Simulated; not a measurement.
**Two states of KCrO2**

```yaml
crystal:
  lattice:
    - [3.01325, 1.73970, 11.80668]
    - [-1.50662, 0.86985, 5.90334]
    - [0.00000, -1.73970, 5.90334]
  atoms:
    - { symbol: K, position: [0.00000, 0.00000, 0.00000] }
    - { symbol: K, position: [0.50000, 0.00000, 0.00000] }
    - { symbol: O, position: [0.11205, 0.22410, 0.22410] }
    - { symbol: O, position: [0.61205, 0.22410, 0.22410] }
    - { symbol: O, position: [0.38795, 0.77590, 0.77590] }
    - { symbol: O, position: [0.88795, 0.77590, 0.77590] }
    - { symbol: Cr, position: [0.25000, 0.50000, 0.50000] }
    - { symbol: Cr, position: [0.75000, 0.50000, 0.50000] }
```

Single point with PBE, with U_eff = 5.72 eV on Cr d (all-electron-ortho-atomic projectors). Cutoff 420 eV, PAW datasets, 4×7×7 Γ-centred k mesh, cold filling (width 0.1291 eV).

State A: Cr7 up, Cr8 up (collinear spin). State B: Cr7 up, Cr8 down (collinear spin).

Which state is lower, and how do they differ?

State A is lower by 2.5 meV an atom at zero smearing.

```json
{"state": "A", "free energy (meV/atom)": "0.0", "largest moment in a small sphere (μB)": "2.54", "net moment (μB/cell)": "6.00", "gap on mesh (eV)": "3.52", "pressure (GPa)": "12.6", "largest force (eV/Å)": "0.44"}
{"state": "B", "free energy (meV/atom)": "2.5", "largest moment in a small sphere (μB)": "2.51", "net moment (μB/cell)": "0.00", "gap on mesh (eV)": "3.87", "pressure (GPa)": "12.3", "largest force (eV/Å)": "0.52"}
```

Origin: a database entry at a rescaled volume. Caveats: an odd or shifted mesh can miss the band edges, so this level's true gap may be smaller; atoms or cell far from equilibrium.

Of two timed runs behind this (inputs of 8 atoms), the shorter needed 1.8 min of wall time and the longer 2 min, on one thread (processor not recorded). The program was a development build.
